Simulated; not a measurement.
InAs: the effect of functional

Crystal: InAs.

```xyz
4
Lattice="4.3400 0.0000 0.0000 -2.1700 3.7585 0.0000 0.0000 0.0000 7.1357" Properties=species:S:1:pos:R:3 pbc="T T T"
In    0.0000    2.5057    0.0042
In    2.1700    1.2528    3.5721
As    0.0000    2.5057    2.6753
As    2.1700    1.2528    6.2431
```

Measurements of this composition are mostly on another form, of space group No. 216.

The cell isn't the ideal one: volume scaled by 1.02.

Alike in all runs:

```yaml
Program: an electronic-structure code
Task: single point
Potentials_or_basis: all-electron LAPW, scalar-relativistic
Basis_error_allowed: 0.002 eV/atom
k_mesh: 7 × 7 × 4
Occupations: fermi-dirac, width 0.05 eV
Spin: no spin polarisation
```

Problem. One run gave: pressure -3.2 GPa. Which functional did it use?
A. PBEsol
B. r2SCAN
C. LDA

Solution. C.

```csv
functional,cutoff,pressure (GPa)
LDA,250 eV (chosen from the basis error),-3.2
PBEsol,249 eV (chosen from the basis error),-1.6
r2SCAN,249 eV (chosen from the basis error),-1.1
```

Wall time of the runs with 4 atoms in the input: LDA single point, 29 s; PBEsol single point, 30 s; r2SCAN single point, 34 s. They ran on 2 threads of Arm Neoverse V1. The times give a sense of scale, and aren't a controlled comparison. The hosts were shared, and the program was a development build.
